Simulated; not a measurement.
Runs of the program on CdInGaS4. The structure is trigonal, space group P3m1 (No. 156). The conventional cell has a = 3.915 Å, b = 3.915 Å, c = 12.725 Å, α = 90.00°, β = 90.00°, γ = 120.00°. In (site symmetry 3m) is surrounded by 4 S at 2.46 to 2.72 Å. Cd (site symmetry 3m) is surrounded by 4 S at 2.45 to 2.48 Å. Ga (site symmetry 3m) has 4 S at 2.34 to 2.37 Å as nearest neighbours. Around S (site symmetry 3m) lie 3 Cd at 2.45 Å and 1 In at 2.46 Å. S (site symmetry 3m) has 3 In at 2.72 Å as nearest neighbours. S (site symmetry 3m) is surrounded by 1 Ga at 2.34 Å. Around S (site symmetry 3m) lie 3 Ga at 2.37 Å and 1 Cd at 2.48 Å.

| task | level | potentials or basis | spin | cell | k mesh | cutoff (eV) | smearing | gap on the mesh (eV) | pressure (GPa) | largest force (eV/Å) |
| --- | --- | --- | --- | --- | --- | --- | --- | --- | --- | --- |
| electric field gradients | PBEsol | built-in PAW | off | atoms moved at random, drawn with an rms of 0.1 Å | 6 × 6 × 2 | 420 | gaussian 0.01 eV | none | -0.3 | 2.58 |
| ladder of functionals | PBEsol | built-in PAW earlier set | off | as given | 8 × 8 × 2 | 1300 | gaussian 0.01 eV | none | -0.9 | 3.06 |
| atomic charges | PBEsol | built-in PAW | off | as given | 8 × 8 × 2 | 420 | methfessel-paxton 0.1 eV | none | -0.9 | (a) |
| single point | LDA | built-in PAW | non-collinear, ferromagnetic start | atoms moved at random, drawn with an rms of 0.02 Å | 6 × 6 × 2 | 420 | methfessel-paxton 0.1 eV | none | -2.5 | 2.89 |

Problem. Estimate the missing entries.

Solution. (a) 3.04.

Caveats: the PAW data sets come from PBE, with cores solved anew for the run's functional, which leaves a small shift of forces and pressure; forces of over 1 eV/Å show positions far from the minimum, so gaps and moduli don't describe the material at rest (some runs).

A k mesh can miss the band edges, and the runs leave out spin-orbit coupling on Cd, Ga, In.

A gap of «none» marks a metal or a gap under the smearing width.

The runs don't all hold the same shells in valence.

Run times: 4 timed runs behind this (inputs of 7 atoms) needed 20 s to 3.6 min of wall time each, on 4 threads of AMD EPYC 7571. For example: LDA single point, 3.6 min. Launch command: `dft run input.yaml --threads 4 --pin off --max-ram 10240MiB --backend cpu --events-out ev --progress --plain --runs-dir out`. The hosts were shared, and the program was a development build.
